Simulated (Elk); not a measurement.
Zn: largest V_zz against volume scale

All results are calculated (Elk 11.2.3 patched). All-electron APW+lo DFT of a crystal at fixed atoms, scaled to volume_scale times the given cell; pressure positive in compression, energy less spherical unpolarised free atoms, largest_vzz the field gradient of largest size among the nuclei.

The cell before it is scaled or strained (space group P6_3/mmc, No. 194):
```
Zn
1.0
      2.6648     0.0000     0.0000
     -1.3324     2.3078     0.0000
      0.0000     0.0000     4.9467
Zn
2
Direct
  0.33333 0.66667 0.25000
  0.66667 0.33333 0.75000
```

Settings of every row: method all-electron APW+lo; functional PBE; relativity scalar; k mesh 12x12x6; filling fermi-dirac; smearing width 0.0816 eV; radius times cutoff 8; density cutoff 16 1/bohr; wave l max 10; potential l max 7; inner l max 3; radial mesh scale 2; empty states per atom 8; radial step 4; loop limit 120; point nuclei yes; added local orbitals none.

Atom:
| element | start moment (sign of the seed field) | sphere radius (Å) |
| --- | --- | --- |
| Zn | 0 | 1.2277 |
| Zn | 0 | 1.2277 |

Limits: no gap: field gradients move with the k mesh.

| row | volume scale | V (Å³/atom) | largest V_zz (1e21 V/m^2) |
| --- | --- | --- | --- |
| 1 | 0.94 | 14.298 | 3.464 |
| 2 | 0.96 | 14.602 | 3.345 |
| 3 | 0.97 | 14.754 | 3.285 |
| 4 | 0.98 | 14.906 | 3.226 |
| 5 | 0.99 | 15.059 | 3.167 |
| 6 | 1.01 | 15.363 | 3.053 |
| 7 | 1.02 | 15.515 | ? |
| 8 | 1.03 | 15.667 | 2.943 |
| 9 | 1.04 | 15.819 | 2.889 |
| 10 | 1.06 | 16.123 | 2.786 |

Question: what largest V_zz should row 7 give?

Worked fit of largest V_zz. Take t = volume scale − 1. The shown rows have t = -0.06, -0.04, -0.03, -0.02, -0.01, 0.01, 0.03, 0.04, 0.06. Least squares give largest V_zz = 3.1101 − 5.672 × t + 4.17 × t² 1e21 V/m^2; a straight line predicts inner rows, each left out in turn, worse (root mean square 0.0044 against 0.0011 1e21 V/m^2). The rows lie off it by -0.001, 0.001, 0.001, 0.001, 0.000, -0.001, -0.001, -0.001, 0.001. The withheld row has t = 0.02, so the fit gives 3.1101 − 5.672 × (0.02) + 4.17 × (0.02)² = 2.998 1e21 V/m^2.

The calculation gave 2.998 1e21 V/m^2. The fit meets it to the printed digit.

Cost: 10 timed runs behind this (inputs of 2 atoms) needed 41 to 60 s of wall time each (median 56 s), on one thread of Arm Neoverse N1 or Intel Xeon Platinum 8488C (Sapphire Rapids), where recorded. Launch command of the longest: `OMP_NUM_THREADS=1 elk`. Some hosts were shared, so the times are rough.
